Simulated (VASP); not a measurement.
Runs of VASP 6.6.1 on GeSe. All rows change the cell; the cell of one of them follows. Symmetry: I4/mmm, No. 139, tetragonal system. Conventional cell: a = 3.972 Å, b = 3.972 Å, c = 5.561 Å, α = 90.00°, β = 90.00°, γ = 90.00°. Ge (site symmetry 4/mmm) has 6 Se at 2.78 to 2.81 Å as nearest neighbours. Se (site symmetry 4/mmm) is surrounded by 6 Ge at 2.78 to 2.81 Å. Measurements of this composition are mostly on another form, of space group No. 62.

```csv
cell,gap on the mesh (eV),pressure (GPa)
"strain -0.0100 x Voigt [0, 0, 1, 0, 0, 0], atoms carried along",(a),-1.3
"strain +0.0150 x Voigt [0, 0, 1, 0, 0, 0], atoms carried along",0.16,-2.5
"strain -0.0050 x Voigt [0, 0, 1, 0, 0, 0], atoms carried along",0.22,-1.4
"strain +0.0200 x Voigt [0, 0, 1, 0, 0, 0], atoms carried along",0.16,(b)
```

Alike in all rows: task single point; level PBEsol; potentials or basis VASP PAW PBE potentials, release 64 (Ge_d, Se); no spin polarisation; k mesh 10 × 10 × 10; cutoff (eV) 520; smearing gaussian 0.03 eV.

Q: Fill in the values left out.

A: (a) 0.24; (b) -3.0.

Caveats: the PAW data sets were made with another functional, which shifts forces and pressure a little.

A k mesh can miss the band edges, and the runs leave out spin-orbit coupling on Ge, Se.

Time and hardware: 4 timed runs behind this (PBEsol single point; inputs of 2 atoms) needed 40 to 50 s of wall time each, on one MPI rank of Intel Xeon Platinum 8488C (Sapphire Rapids). Launch command: `mpirun -np 1 vasp_std > vasp.out`. The hosts were shared with other jobs.
